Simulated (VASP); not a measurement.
# ZnSe in VASP: relaxation of the atoms with PBEsol

Aim: the relaxation of the atoms of ZnSe with PBEsol.

All numbers are computed with VASP 6.6.1; they aren't measurements. Logs are shortened: lines on timing, memory, paths and dates and some standing lists are left out, and cuts for length are marked.

## Step 1: The slab as given

The cell holds a slab with vacuum, 4 atoms: a = 5.668 Å, b = 4.008 Å, c = 18.004 Å, α = 90.00°, β = 90.00°, γ = 90.00°.

## Step 2: Relaxation of the atoms, PBEsol

The input, INCAR:

```
SYSTEM = ZnSe
PREC = Accurate ; ENCUT = 520
EDIFF = 1E-6 ; ISMEAR = 0
SIGMA = 0.05 ; LREAL = .False.
LASPH = .True. ; NELM = 60
ALGO = Fast ; ISIF = 2
LWAVE = .False. ; LCHARG = .False.
LDIPOL = .True. ; IDIPOL = 3
DIPOL = 0.5 0.5 0.500 ; GGA = PS
IBRION = 2 ; NSW = 100
EDIFFG = -0.015 ; KPAR = 8
```

The input, KPOINTS:

```
regular mesh
0
Gamma
  4 6 1
  0 0 0
```

The input, POSCAR:

```
ZnSe
1.0
    5.6676000000      0.0000000000      0.0000000000
    0.0000000000      4.0075983930      0.0000000000
    0.0000000000      0.0000000000     18.0037991970
Zn Se
2 2
Direct
    0.5000000000      0.5000000000      0.4443506569
    0.0000000000      0.0000000000      0.5556493431
    0.7500000000      0.0000000000      0.4443506569
    0.2500000000      0.5000000000      0.5556493431
```

Potentials or basis: VASP PAW PBE potentials, release 64 (Zn, Se).

The run is started by

```
cat potpaw_PBE.64/Zn/POTCAR potpaw_PBE.64/Se/POTCAR > POTCAR
mpirun -np 8 vasp_std > vasp.out
```

OUTCAR:

```text
SYSTEM = ZnSe
   PREC = Accurate
   ENCUT = 520
   EDIFF = 1E-6
   ISMEAR = 0
   LREAL = .False.
   LASPH = .True.
   NELM = 60
   ISIF = 2
   GGA = PS
   IBRION = 2
   NSW = 100
   EDIFFG = -0.015

 ion  position               nearest neighbor table
   1  0.500  0.500  0.444-   3 2.45   3 2.45   4 2.45
   2  0.000  0.000  0.556-   4 2.45   4 2.45   3 2.45
   3  0.750  0.000  0.444-   1 2.45   1 2.45   2 2.45
   4  0.250  0.500  0.556-   2 2.45   2 2.45   1 2.45

  LATTYP: Found a simple orthorhombic cell.
 ALAT       =     4.0075983930
 B/A-ratio  =     1.4142135624
 C/A-ratio  =     4.4924160137

  Lattice vectors:

 A1 = (   0.0000000000,  -4.0075983930,   0.0000000000)
 A2 = (   5.6676000000,   0.0000000000,   0.0000000000)
 A3 = (   0.0000000000,   0.0000000000,  18.0037991970)

Analysis of symmetry for initial positions (statically):
=====================================================================
 Subroutine PRICEL returns:
 Original cell was already a primitive cell.

 Routine SETGRP: Setting up the symmetry group for a
 simple orthorhombic supercell.

 Subroutine GETGRP returns: Found  4 space group operations
 (whereof  2 operations were pure point group operations)
 out of a pool of  8 trial point group operations.

The static configuration has the point symmetry C_1h.
 The point group associated with its full space group is C_2v.

Analysis of symmetry for dynamics (positions and initial velocities):
=====================================================================
 Subroutine PRICEL returns:
 Original cell was already a primitive cell.

 Routine SETGRP: Setting up the symmetry group for a
 simple orthorhombic supercell.

 Subroutine GETGRP returns: Found  4 space group operations
 (whereof  2 operations were pure point group operations)
 out of a pool of  8 trial point group operations.

The dynamic configuration has the point symmetry C_1h.
 The point group associated with its full space group is C_2v.

 Subroutine INISYM returns: Found  4 space group operations
 (whereof  2 operations are pure point group operations),
 and found     1 'primitive' translations

[... 117 lines left out ...]
 non-spin polarized calculation
 RMM-DIIS sequential band-by-band and
 Gauss-broadening in eV      SIGMA  =   0.05
  energy-cutoff  :      520.00
  volume of cell :      408.93
 maximum number of plane-waves:     11054
   NGX = 21   NGY = 15   NGZ = 67

--------------------------------------- Ionic step        1  -------------------------------------------

 number of electron      36.0000054 magnetization

 Free energy of the ion-electron system (eV)
  ---------------------------------------------------
  ext. energy  EPLUGINS =         0.00000000
  ---------------------------------------------------
  free energy    TOTEN  =       -11.57607120 eV

  energy without entropy =      -11.57607120  energy(sigma->0) =      -11.57607120

------------------------ aborting loop because EDIFF is reached ----------------------------------------

  FORCE on cell =-STRESS in cart. coord.  units (eV):
  Direction    XX          YY          ZZ          XY          YZ          ZX
  --------------------------------------------------------------------------------------
  -------------------------------------------------------------------------------------
  Total       -2.7571104     -2.7304896     -1.5333000      0.0000000      0.0000000      0.0000000
  in kB      -10.8023240    -10.6980238     -6.0074502      0.0000000      0.0000000      0.0000000
  external PRESSURE =      -9.1692660 kB  Pullay stress =       0.0000000 kB
[... 95 lines left out ...]
  FREE ENERGIE OF THE ION-ELECTRON SYSTEM (eV)
  ---------------------------------------------------
  free  energy   TOTEN  =       -12.1074908175 eV

  energy  without entropy=      -12.1074908175  energy(sigma->0) =      -12.10749082

[... ionic steps 4 to 13 ...]

--------------------------------------- Ionic step       14  -------------------------------------------

 number of electron      36.0000019 magnetization

------------------------ aborting loop because EDIFF is reached ----------------------------------------
[... 65 lines left out ...]
  FREE ENERGIE OF THE ION-ELECTRON SYSTEM (eV)
  ---------------------------------------------------
  free  energy   TOTEN  =       -12.5857166321 eV

  energy  without entropy=      -12.5857166321  energy(sigma->0) =      -12.58571663

 dipolmoment           0.000000      0.000000      0.000000 electrons x Angstroem

--------------------------------------- Ionic step       16  -------------------------------------------

 number of electron      36.0000025 magnetization

 dipolmoment           0.000000      0.000000     -0.000000 electrons x Angstroem

 Free energy of the ion-electron system (eV)
  ---------------------------------------------------
  ext. energy  EPLUGINS =         0.00000000
  ---------------------------------------------------
  free energy    TOTEN  =       -12.58642208 eV

  energy without entropy =      -12.58642208  energy(sigma->0) =      -12.58642208

 E-fermi :  -3.9430     XC(G=0):  -2.7730

 val. band max:       -4.2164120897   @ k =   0.0000   0.0000   0.0000
 cond. band min:      -1.7713760639   @ k =   0.0000   0.0000   0.0000
 fundamental gap:      2.4450360258
 Fermi energy:        -3.9430320135

 k-point     1 :       0.0000    0.0000    0.0000
  band No.  band energies     occupation
      1     -16.7007      2.00000
      2     -16.0936      2.00000
      3     -10.6967      2.00000
      4     -10.5005      2.00000
      5     -10.4971      2.00000
      6     -10.3910      2.00000
[... 289 lines left out ...]
     21       0.5475      0.00000
     22       0.5475      0.00000

------------------------ aborting loop because EDIFF is reached ----------------------------------------

 vacuum level on the upper side and lower side of the slab       (xc-potential included)        -0.141        -0.141

  FORCE on cell =-STRESS in cart. coord.  units (eV):
  Direction    XX          YY          ZZ          XY          YZ          ZX
  --------------------------------------------------------------------------------------
  -------------------------------------------------------------------------------------
  Total       -0.1571163     -1.7099836      0.0167147      0.0000000      0.0000000      0.0000000
  in kB       -0.6155798     -6.6996941      0.0654881      0.0000000      0.0000000      0.0000000
  external PRESSURE =      -2.4165953 kB  Pullay stress =       0.0000000 kB
[... 19 lines left out ...]
  FREE ENERGIE OF THE ION-ELECTRON SYSTEM (eV)
  ---------------------------------------------------
  free  energy   TOTEN  =       -12.5864220804 eV

  energy  without entropy=      -12.5864220804  energy(sigma->0) =      -12.58642208

 reached required accuracy - stopping structural energy minimisation

 vacuum level on the upper side and lower side of the slab         1.471         1.471
```

It took 7.1 min on 8 MPI ranks of Intel Xeon Platinum 8259CL at 2.50GHz (Skylake/Cascade Lake), shared host; peak memory 0.56 GiB.

What came out:

| Item | Value |
| --- | --- |
| Free energy | -12.5864 eV |
| Energy gained by relaxing | 252.6 meV/atom |
| Ionic steps | 16 |
| Largest force after relaxing | 0.013 eV/Å |
| Band gap on the k mesh | 2.45 eV, direct |

Forces in eV/Å, atoms in the order of the input:
```
Zn  -0.003  0.000  0.013
Zn  -0.003  0.000 -0.013
Se   0.003  0.000 -0.006
Se   0.003  0.000  0.006
```

The path:
| step | energy change (eV) | largest force (eV/Å) | pressure (GPa) |
| --- | --- | --- | --- |
| 1 | 0.0000 | 1.2887 | -0.92 |
| 2 | -0.1938 | 1.1178 | -0.72 |
| 3 | -0.5314 | 1.0227 | -0.14 |
| 4 | -0.5791 | 1.2193 | 0.09 |
| 5 | -0.7798 | 0.8960 | -0.03 |
| 6 | -0.9668 | 0.3513 | -0.18 |
| 7 | -0.9916 | 0.2130 | -0.29 |
| 8 | -1.0020 | 0.1871 | -0.46 |
| 9 | -1.0024 | 0.1682 | -0.42 |
| 10 | -1.0071 | 0.0877 | -0.37 |
| 11 | -1.0074 | 0.0819 | -0.34 |
| 12 | -1.0091 | 0.0450 | -0.28 |
| 13 | -1.0093 | 0.0364 | -0.25 |
| 14 | -1.0093 | 0.0350 | -0.24 |
| 15 | -1.0096 | 0.0274 | -0.25 |
| 16 | -1.0104 | 0.0131 | -0.24 |

Final structure:
```cif
data_structure
_symmetry_space_group_name_H-M 'P 1'
_symmetry_Int_Tables_number 1
_cell_length_a 5.6676
_cell_length_b 4.0076
_cell_length_c 18.0038
_cell_angle_alpha 90.000
_cell_angle_beta 90.000
_cell_angle_gamma 90.000
_cell_volume 408.93
loop_
_atom_site_label
_atom_site_type_symbol
_atom_site_fract_x
_atom_site_fract_y
_atom_site_fract_z
_atom_site_occupancy
Zn1 Zn 0.53762 0.50000 0.48283 1
Zn2 Zn 0.03762 0.00000 0.51717 1
Se1 Se 0.71238 0.00000 0.43475 1
Se2 Se 0.21238 0.50000 0.56525 1
```

Levels at points of the mesh, in eV from the valence-band top:
| k point | band 14 | band 15 | band 16 | band 17 | band 18 | band 19 | band 20 | band 21 | band 22 |
| --- | --- | --- | --- | --- | --- | --- | --- | --- | --- |
| (0.00, 0.00, 0.00) | -2.58 | -1.46 | -1.32 | -0.85 | 0.00 | 2.45 | 3.14 | 3.71 | 5.58 |
| (0.50, 0.00, 0.00) | -3.53 | -0.76 | -0.76 | -0.49 | -0.49 | 3.20 | 3.20 | 4.79 | 4.79 |
| (0.00, 0.50, 0.00) | -4.07 | -1.86 | -1.86 | -0.96 | -0.96 | 3.39 | 3.39 | 4.38 | 4.38 |
| (0.50, 0.50, 0.00) | -4.29 | -1.55 | -1.55 | -1.37 | -1.37 | 4.02 | 4.02 | 4.76 | 4.76 |

Caveat: the PAW data sets were made with another functional, which shifts forces and pressure a little.
